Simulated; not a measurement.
## Si: stationary points along a deformation path

Computed with DFT PBE+D3(BJ), scalar-relativistic, plane waves, PAW. The runs took a 420 eV cutoff, a Γ-centred 30×30×30 mesh and Gaussian smearing (0.15 eV). No spin polarisation. Energies are free energies at this smearing, counted from the undisturbed cell; pressure is positive in compression.

The undisturbed cell (relaxed at this level; with this scan's settings it stands at -0.6 GPa; this fcc form isn't the usual structure):

```
Si
1.0
     0.00000    1.90052    1.90052
     1.90052    0.00000    1.90052
     1.90052    1.90052    0.00000
Si
1
Direct
  0.00000 0.00000 0.00000
```

At fixed volume and fractional coordinates, lengths along (0.000, 0.000, 1.000) are scaled against those across it; ρ is that ratio over its starting value. V = 13.729 Å³/atom. Δσ is the stress along the axis less the mean stress across it (compression positive).

| ρ | ΔE (meV/atom) | Δσ (GPa) | space group |
| --- | --- | --- | --- |
| 0.650 | -23.6 | -5.99 | I4/mmm |
| 0.707 | -5.6 | -0.01 | Im-3m |
| 0.780 | -15.6 | 0.72 | I4/mmm |
| 0.850 | -9.7 | -1.57 | I4/mmm |
| 0.920 | -2.3 | -1.75 | I4/mmm |
| 0.960 | -0.6 | -0.15 | I4/mmm |
| 1.000 | 0.0 | 0.00 | Fm-3m |
| 1.050 | -1.1 | 1.02 | I4/mmm |
| 1.100 | -2.8 | 0.33 | I4/mmm |
| 1.200 | -2.5 | -0.14 | I4/mmm |
| 1.300 | 9.7 | -4.74 | I4/mmm |
| 1.414 | 48.1 | -12.55 | I4/mmm |
| 1.500 | 103.0 | -20.39 | I4/mmm |

**Question.** How does the stress give the slope of the energy, and where is the energy stationary?

**Answer.** Along the path d ln(length) is 2/3 d ln ρ on the axis and −1/3 d ln ρ across it, so dE/d ln ρ = −(2/3) V Δσ: the energy falls with ρ where Δσ is positive. Δσ vanishes or changes sign at ρ = 0.707 (Im-3m), a maximum at -5.6 meV/atom; between ρ = 0.780 and 0.850, a minimum (near 0.80 by linear interpolation); at ρ = 1.000 (Fm-3m), a maximum at 0.0 meV/atom; between ρ = 1.100 and 1.200, a minimum (near 1.17 by linear interpolation). Pairs of stationary points between two samples would go unseen, and could change a minimum read from distant neighbours into a maximum. At ρ = 0.707, 1.000 the cell is cubic, where symmetry alone makes the stress isotropic and the slope zero.

**Question.** Which shear constant sets the curvature at ρ = 1?

**Answer.** For a cubic crystal E/V = (2/3) C (ln ρ)² with C = C′ = (C11 − C12)/2, so Δσ = −2C ln ρ. The parabola of Δσ against ln ρ through ρ = 0.960, 1 and 1.050 gives C ≈ -5.8 GPa with the ions clamped, rough because the steps are large. It is the stress–strain coefficient at this cell's pressure of -0.6 GPa, not the zero-pressure constant. It is negative, so the cubic cell is unstable to this shear.

**Question.** Integrate that slope from ρ = 1 to 1.200 by the trapezoid rule.

**Answer.** With V/N in Å³ and 1 eV/Å³ = 160.2 GPa the slopes at ρ = 1.000, 1.050, 1.100, 1.200 are 0, -58, -19, 8 meV/atom per unit of ln ρ. The steps add (-1.4) + (-1.8) + (-0.5) = -3.7 meV/atom, against -2.5 from the energies; the trapezoid rule misses the curvature of the slope within each step.

**Question.** Is the start the lowest point of the path?

**Answer.** No: ρ = 0.650 lies 23.6 meV/atom lower, with no sampled rise above the start on the way. Volume and inner coordinates are held, so a relaxed structure there would lie lower still.

In a metal these slopes depend on the k mesh and the smearing.

Cost: 13 runs of about 2.1 core-minutes in all, on Arm Neoverse V2 (shared hosts).